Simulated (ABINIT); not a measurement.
KCl:

```
K Cl
1.0
     3.83920    0.00000    0.00000
     0.00000    3.83920    0.00000
     0.00000    0.00000    3.83920
K Cl
1 1
Direct
  0.00000 0.00000 0.00000
  0.50000 0.50000 0.50000
```

Measurements of this composition are mostly on another form, of space group No. 225.

* Program: ABINIT 10.8.3 (patched build)
* Task: relaxation of cell and atoms
* Functional: LDA
* Potentials or basis: PseudoDojo NC SR LDA v0.4.1 standard
* Cutoff: 980 eV
* k mesh: 5 × 5 × 5
* Occupations: fermi-dirac, width 0.05 eV
* Spin: no spin polarisation

At the start: pressure -3.2 GPa; volume 28.29 Å³/atom.

**Question.** How do energy, volume and symmetry change on relaxing?

**Answer.** Over 6 steps the energy falls by 49.5 meV/atom and the volume is 24.03 Å³/atom (-15.1 %); space group Pm-3m (No. 221, to 0.05 Å).

Step by step:
```
step  energy change (eV)  largest force (eV/Å)  pressure (GPa)  volume (Å³)
   1              0.0000                0.0000           -3.16        56.59
   2             -0.0106                0.0000           -3.04        56.04
   3             -0.0843                0.0000            1.88        45.42
   4             -0.0980                0.0000           -0.43        48.80
   5             -0.0990                0.0000           -0.04        48.12
   6             -0.0990                0.0000            0.00        48.05
```

Final structure:
```xyz
2
Lattice="3.6356 0.0000 0.0000 0.0000 3.6356 0.0000 0.0000 0.0000 3.6356" Properties=species:S:1:pos:R:3 pbc="T T T"
K     0.0000    0.0000    0.0000
Cl    1.8178    1.8178    1.8178
```

Caveat: the volume moved by over 15 %.

Time and hardware: the LDA cell relaxation behind this (2 atoms in its input) took 94 s of wall time on one thread of Arm Neoverse V1. Launch command: `abinit run.abi > log 2>&1`. The host was shared with other jobs.
